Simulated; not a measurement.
**LDA, PBE, PBEsol and r²SCAN on GaNi**

```
CELL_PARAMETERS angstrom
2.88600 0.00000 0.00000
0.00000 2.88600 0.00000
0.00000 0.00000 2.88600
ATOMIC_POSITIONS crystal
Ga 0.00000 0.00000 0.00000
Ni 0.50000 0.50000 0.50000
```

Atom numbers follow the list: Ga1, Ni2.

The geometry is COD entry 1523760, unchecked; take it as a test cell.

One fixed cell is solved with several functionals by frozen-core PAW, scalar-relativistically. A positive pressure means that the functional wants a larger cell.

The PAW files were made with PBE; their cores are remade for each functional.

Sampling and basis: a Γ-centred 11×11×11 k mesh, Fermi–Dirac smearing of 0.05 eV, cutoff 420 eV, spin-polarised from start moments Ni2 1.5 μB (the moments died away, and the run ended non-magnetic).

Cutoffs: PBE 420 eV, LDA 420 eV, PBEsol 420 eV, r²SCAN 500 eV.

```json
{"setting": "PBE", "P (GPa)": "5.46", "lowest spin-up level at Γ above −25 eV, from the valence-band top or, without a gap, the Fermi level (eV)": "-15.27"}
{"setting": "LDA", "P (GPa)": "-8.14", "lowest spin-up level at Γ above −25 eV, from the valence-band top or, without a gap, the Fermi level (eV)": "-15.32"}
{"setting": "PBEsol", "P (GPa)": "-2.34", "lowest spin-up level at Γ above −25 eV, from the valence-band top or, without a gap, the Fermi level (eV)": "-15.22"}
{"setting": "r²SCAN", "P (GPa)": "-1.48", "lowest spin-up level at Γ above −25 eV, from the valence-band top or, without a gap, the Fermi level (eV)": "-15.81"}
```

Time and hardware: 4 timed runs behind this (inputs of 2 atoms) took 11 to 36 s of wall time each, on one thread (processor not recorded). The program was a development build.
